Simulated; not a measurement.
# ZrCo3B2: starts and ends of a spin-polarised SCF, part 2 of 2

Wanted: the lowest electronic state of ZrCo3B2 in this cell. One SCF may end in a higher state, so several starts are tried. System: ZrCo₃B₂, the deposited crystal structure (space group P6/mmm); the cell holds 6 atoms. Source: COD entry 1510632, which need not be the ambient phase.

DFT PBE, PAW, plane waves, scalar-relativistic. The steps go on from the part before.

## (3) Opposed moments +-+, plain SCF

Input file input.yaml:

```yaml
crystal:
  lattice:
    - [4.86299933, 0.0, 0.0]
    - [-2.43149967, 4.21148096, 0.0]
    - [0.0, 0.0, 3.043]
  atoms:
    - { symbol: Zr, position: [0.0, 0.0, 0.0] }
    - { symbol: Co, position: [0.5, 0.0, 0.5], spin: 3.0 }
    - { symbol: Co, position: [0.5, 0.5, 0.5], spin: -3.0 }
    - { symbol: Co, position: [0.0, 0.5, 0.5], spin: 3.0 }
    - { symbol: B, position: [0.33333333, 0.66666667, 0.0] }
    - { symbol: B, position: [0.66666667, 0.33333333, 0.0] }
magnetization:
  spin_polarized: true
hamiltonian:
  xc: pbe
  pseudopotentials: { kind: paw }
basis:
  ecutwfc: 420
kpoints:
  mp_grid: { grid: [5, 5, 7] }
scf:
  occupations: { method: fermi_dirac, width: 0.05 }
  lower_state_search: "off"
output:
  forces: true
  stress: true
```

Command:

```console
$ dft run input.yaml --threads 2 --pin off --max-ram 5120MiB --backend cpu --events-out ev --progress --plain --runs-dir out
```

The log of the run (excerpt; [...] marks lines left out):

```text
[... 13 lines as in an earlier run ...]
Symmetry: 8 space group operations
Space group: Cmmm (ITA 65), of the structure as read, at distance tolerance 4.0e-5 Å
Magnetic group: BNS 65.481 (UNI 579), of the structure as read, at distance tolerance 4.0e-5 Å
k-points: 36 of 175
[... 8 lines as in an earlier run ...]
Starting moments: Σ|m| = 9 μB on 3 of 6 sites
[... 2 lines as in an earlier run ...]
SCF iter   1: F=—  HF=-19877.311923 eV  |F-HF|=—  |Δ(HF+E_count)|=         —  Δρ=1.65e-1 (↑1.65e-1 ↓1.25e-1)  dr2=1.86e1  dr2_m=6.04e0  M=1.766 μB ∫|m|=5.743 μB  β_m=0.30  ethr=3.10e-3  ⟨swp⟩=5.7  Hψ=10880  notcnv=0  defer=44
[...]
[... 1 line as in an earlier run ...]
[...]
spin-set hold released at iteration 4 (the charge has settled, or the pull on large starting moments outlasts its swing): the magnetisation degrees of freedom join the quasi-Newton model from the next iteration; the mixer history was flushed
[...]
SCF iter  26: F=-19877.559346 eV  HF=-19877.559346 eV  |F-HF|=2.22e-10  |Δ(HF+E_count)|=  2.47e-10  Δρ=5.20e-7 (↑4.63e-7 ↓5.20e-7)  dr2=2.78e-10  dr2_m=4.30e-11  M=0.000 μB ∫|m|=0.000 μB  ethr=7.50e-12  ⟨swp⟩=1.0  Hψ=7840  notcnv=0
WARN: the starting moments were not kept: the SCF closed with an absolute magnetisation of 4.5e-5 μB, where they sum to 9 μB in size (3 sites). That is at most 0.1 of that sum. Measured as dr2_m measures the in/out step, that magnetisation stands 7.0e-10 eV from none, at or under the [...]
SCF converged after 26 iterations
Magnetization: 0.0000 μB (34.5000 up, 34.5000 down)
Absolute magnetization: 0.0000 μB (∫|ρ↑−ρ↓|, with the PAW one-centre terms)
Spin contamination: 0.0000 ħ² per cell (⟨S²⟩ above its minimum at these occupations)
Per-site moments (μB) at R_I (Å): [(1.252271146334567e-5, 1.1581572526769526), (8.629728405541662e-6, 0.8539539509914964), (6.606916681937361e-6, 0.8539539630176459), (8.629728405875826e-6, 0.8539539509914966), (-8.537587755326333e-8, 0.8539539509914964), (-8.537587751044723e-8, [...]
Free energy (F): -19877.559346 eV
[...]
E sigma→0 (E₀):  -19877.542122 eV
Entropy (-TS):   -0.034447 eV (-5.741 meV/atom)
Fermi energy:    17.477245 eV
[... 28 lines left out: energy terms, forces, stress ...]
```

Run time: 17 s. Hardware: 2 threads of Arm Neoverse V2, shared host; peak memory 0.47 GiB.

Nothing new: the 26 iterations lead to the state found in step 2 (non-magnetic).

## (4) No spin polarisation

Input file input.yaml:

```yaml
crystal:
  lattice:
    - [4.86299933, 0.0, 0.0]
    - [-2.43149967, 4.21148096, 0.0]
    - [0.0, 0.0, 3.043]
  atoms:
    - { symbol: Zr, position: [0.0, 0.0, 0.0] }
    - { symbol: Co, position: [0.5, 0.0, 0.5] }
    - { symbol: Co, position: [0.5, 0.5, 0.5] }
    - { symbol: Co, position: [0.0, 0.5, 0.5] }
    - { symbol: B, position: [0.33333333, 0.66666667, 0.0] }
    - { symbol: B, position: [0.66666667, 0.33333333, 0.0] }
hamiltonian:
  xc: pbe
  pseudopotentials: { kind: paw }
basis:
  ecutwfc: 420
kpoints:
  mp_grid: { grid: [5, 5, 7] }
scf:
  occupations: { method: fermi_dirac, width: 0.05 }
  lower_state_search: "off"
output:
  forces: true
  stress: true
  write_density: true
  write_potential: true
  elf: true
  volumetric_format: npy
```

Command:

```console
$ dft run input.yaml --threads 2 --pin off --max-ram 5120MiB --backend cpu --events-out ev --progress --plain --runs-dir out
```

The log of the run (excerpt; [...] marks lines left out):

```text
[... 12 lines as in an earlier run ...]
Bands: 42, of which v1, the nominal top of the filled ones, is band 35 counted from 1 (34 counted from 0)
[... 10 lines as in an earlier run ...]
[...]
[... 2 lines as in an earlier run ...]
SCF iter   1: F=—  HF=-19877.561087 eV  |F-HF|=—  |Δ(HF+E_count)|=         —  Δρ=6.13e-3  dr2=2.21e-2  ethr=1.77e-3  ⟨swp⟩=6.0  Hψ=2888  notcnv=0  defer=1
[...]
SCF iter   7: F=-19877.559346 eV  HF=-19877.559346 eV  |F-HF|=9.60e-9  |Δ(HF+E_count)|=   1.48e-9  Δρ=4.69e-6  dr2=7.93e-9  ethr=1.45e-10  ⟨swp⟩=7.1  Hψ=4810  notcnv=0
[...]
SCF converged after 7 iterations
Free energy (F): -19877.559346 eV
[...]
E sigma→0 (E₀):  -19877.542122 eV
Entropy (-TS):   -0.034447 eV (-5.741 meV/atom)
Fermi energy:    17.477222 eV
[... 33 lines left out: energy terms, forces, stress, bands ...]
```

Run time: 2.6 s. Hardware: 2 threads of Arm Neoverse V2, shared host; peak memory 0.38 GiB.

The run ends in the same state as step 2 (non-magnetic); it took 7 iterations.

## (5) Spin on, no moments given (the program may seed its own), plain SCF

input.yaml, as its differences from that of step 4:

```diff
@@ -25,5 +25,3 @@
   stress: true
-  write_density: true
-  write_potential: true
-  elf: true
-  volumetric_format: npy
+magnetization:
+  spin_polarized: true
```

Command:

```console
$ dft run input.yaml --threads 2 --pin off --max-ram 5120MiB --backend cpu --events-out ev --progress --plain --runs-dir out
```

The log of the run (excerpt; [...] marks lines left out):

```text
band count auto-derived: 46 (N_el = 69.0; filled up to band 35; 42 by the electrons, moments and atoms)
[... 12 lines as in an earlier run ...]
Bands: 46, of which v1, the nominal top of the filled ones, is band 35 counted from 1 (34 counted from 0)
[... 13 lines as in an earlier run ...]
SCF iter   1: F=—  HF=-19878.677331 eV  |F-HF|=—  |Δ(HF+E_count)|=         —  Δρ=6.50e-2 (↑6.50e-2 ↓6.50e-2)  dr2=6.35e0  dr2_m=0.00e0  M=0.000 μB ∫|m|=0.000 μB  β_m=0.30  ethr=3.10e-3  ⟨swp⟩=5.5  Hψ=2954  notcnv=0  defer=8
[...]
[... 1 line as in an earlier run ...]
[...]
SCF iter  17: F=-19877.559346 eV  HF=-19877.559346 eV  |F-HF|=5.18e-9  |Δ(HF+E_count)|=   2.34e-8  Δρ=1.51e-6 (↑1.51e-6 ↓1.51e-6)  dr2=4.95e-9  dr2_m=0.00e0  M=0.000 μB ∫|m|=0.000 μB  ethr=1.45e-10  ⟨swp⟩=3.1  Hψ=2392  notcnv=0
[...]
SCF converged after 17 iterations
Magnetization: 0.0000 μB (34.5000 up, 34.5000 down)
Absolute magnetization: 0.0000 μB (∫|ρ↑−ρ↓|)
Spin contamination: 0.0000 ħ² per cell (⟨S²⟩ above its minimum at these occupations)
Per-site moments (μB) at R_I (Å): [(0.0, 1.158157263775422), (0.0, 0.8539539550002129), (0.0, 0.8539539550002129), (0.0, 0.8539539550002129), (0.0, 0.8539539550002129), (0.0, 0.8539539550002129)]
Free energy (F): -19877.559346 eV
[...]
E sigma→0 (E₀):  -19877.542122 eV
Entropy (-TS):   -0.034448 eV (-5.741 meV/atom)
Fermi energy:    17.477259 eV
[... 28 lines left out: energy terms, forces, stress ...]
```

It took 4.6 s on 2 threads of Arm Neoverse V2, shared host; peak memory 0.41 GiB.

This is the state of step 2 again (non-magnetic), after 17 iterations.

## (6) Parallel moments scaled by 1.5, plain SCF

Input file input.yaml:

```yaml
crystal:
  lattice:
    - [4.86299933, 0.0, 0.0]
    - [-2.43149967, 4.21148096, 0.0]
    - [0.0, 0.0, 3.043]
  atoms:
    - { symbol: Zr, position: [0.0, 0.0, 0.0] }
    - { symbol: Co, position: [0.5, 0.0, 0.5], spin: 4.5 }
    - { symbol: Co, position: [0.5, 0.5, 0.5], spin: 4.5 }
    - { symbol: Co, position: [0.0, 0.5, 0.5], spin: 4.5 }
    - { symbol: B, position: [0.33333333, 0.66666667, 0.0] }
    - { symbol: B, position: [0.66666667, 0.33333333, 0.0] }
magnetization:
  spin_polarized: true
hamiltonian:
  xc: pbe
  pseudopotentials: { kind: paw }
basis:
  ecutwfc: 420
kpoints:
  mp_grid: { grid: [5, 5, 7] }
scf:
  occupations: { method: fermi_dirac, width: 0.05 }
  lower_state_search: "off"
output:
  forces: true
  stress: true
```

Command:

```console
$ dft run input.yaml --threads 2 --pin off --max-ram 5120MiB --backend cpu --events-out ev --progress --plain --runs-dir out
```

The log of the run (excerpt; [...] marks lines left out):

```text
[... 12 lines as in an earlier run ...]
Bands: 50, of which v1, the nominal top of the filled ones, is band 35 counted from 1 (34 counted from 0)
[... 12 lines as in an earlier run ...]
Starting moments: Σ|m| = 13.5 μB on 3 of 6 sites
[... 2 lines as in an earlier run ...]
SCF iter   1: F=—  HF=-19874.161365 eV  |F-HF|=—  |Δ(HF+E_count)|=         —  Δρ=2.84e-1 (↑2.84e-1 ↓7.75e-2)  dr2=2.65e1  dr2_m=1.65e1  M=7.005 μB ∫|m|=7.680 μB  β_m=0.30  ethr=3.10e-3  ⟨swp⟩=6.3  Hψ=7008  notcnv=0  defer=1
[...]
[... 1 line as in an earlier run ...]
[...]
spin-set hold released at iteration 9 (site moments contracting): the magnetisation degrees of freedom join the quasi-Newton model from the next iteration; the mixer history was flushed
[...]
SCF iter  24: F=-19877.559346 eV  HF=-19877.559346 eV  |F-HF|=2.55e-11  |Δ(HF+E_count)|=   1.08e-8  Δρ=2.52e-7 (↑2.52e-7 ↓2.28e-7)  dr2=2.30e-11  dr2_m=2.87e-11  M=0.000 μB ∫|m|=0.000 μB  ethr=3.73e-12  ⟨swp⟩=1.4  Hψ=5040  notcnv=0
WARN: the starting moments were not kept: the SCF closed with an absolute magnetisation of 3.0e-5 μB, where they sum to 13.5 μB in size (3 sites). That is at most 0.1 of that sum. Measured as dr2_m measures the in/out step, that magnetisation stands 1.7e-10 eV from none, at or under the [...]
SCF converged after 24 iterations
Magnetization: 0.0000 μB (34.5000 up, 34.5000 down)
Absolute magnetization: 0.0000 μB (∫|ρ↑−ρ↓|, with the PAW one-centre terms)
Spin contamination: 0.0000 ħ² per cell (⟨S²⟩ above its minimum at these occupations)
Per-site moments (μB) at R_I (Å): [(1.2661723188868319e-5, 1.158157263775422), (2.3190922694555523e-6, 0.8539539550002129), (2.319092269531847e-6, 0.8539539550002129), (2.3190922692253004e-6, 0.8539539550002129), (-2.992401918885842e-7, 0.8539539550002129), (-2.9924019176610904e-7, [...]
Free energy (F): -19877.559346 eV
[...]
E sigma→0 (E₀):  -19877.542122 eV
Entropy (-TS):   -0.034447 eV (-5.741 meV/atom)
Fermi energy:    17.477246 eV
[... 28 lines left out: energy terms, forces, stress ...]
```

Wall time 9.7 s (2 threads of Arm Neoverse V2, shared host); peak memory 0.42 GiB.

Nothing new: the 24 iterations lead to the state found in step 2 (non-magnetic).

## (7) The runs side by side

```csv
step,iterations,state,moments of Co2 Co3 Co4 (μB),total (μB),gap (eV),pressure (GPa),above lowest (meV/atom)
2,20,1,0.00 0.00 0.00,0.00,none,-0.9,0.0
3,26,1,0.00 0.00 0.00,0.00,none,-0.9,0.0
4,7,1,0.00 0.00 0.00,0.00,none,-0.9,0.0
5,17,1,0.00 0.00 0.00,0.00,none,-0.9,0.0
6,24,1,0.00 0.00 0.00,0.00,none,-0.9,0.0
```

States are numbered from the lowest. Starts by step: 2 parallel moments, plain SCF; 3 opposed moments +-+, plain SCF; 4 no spin polarisation; 5 spin on, no moments given (the program may seed its own), plain SCF; 6 parallel moments scaled by 1.5, plain SCF.

The 5 runs of this session took 44 s in all, from 2.6 s to 17 s each.

Decimal logarithm of the largest residual (eV) by iteration, counted through all cycles of a run:

```csv
iteration,step 2,step 3,step 4,step 5,step 6
1,1.3,1.3,-1.7,0.8,1.4
2,1.1,1.1,-2.4,0.4,1.3
3,1.0,1.0,-3.5,1.3,1.1
4,0.9,0.9,-5.1,0.6,0.9
5,0.8,0.8,-6.4,0.6,0.9
6,0.7,1.6,-6.9,0.2,0.7
8,0.0,-0.4,-,-1.3,0.5
10,-2.7,-1.1,-,-2.7,0.2
12,-3.7,-1.7,-,-5.4,-0.3
15,-5.7,-3.2,-,-5.7,-3.2
17,-7.6,-3.0,-,-8.3,-4.0
19,-7.6,-5.1,-,-,-5.5
21,-,-7.1,-,-,-7.4
24,-,-7.5,-,-,-10.5
26,-,-9.6,-,-,-
```

## (8) Results

What follows sums up all 2 parts.

```
         quantity                    value
  distinct states  1 from 5 converged runs
     lowest state             non-magnetic
     total moment         0.00 μB per cell
gap on the k-mesh                     none
         pressure                 -0.9 GPa
    largest force               0.000 eV/Å
```

What this shows: Distinct end states: 1, from 5 converged runs. Spin polarisation gains nothing here: every starting moment dies out; orders that need a larger cell weren't tried. The search isn't exhaustive: larger magnetic cells and non-collinear orders weren't tried.
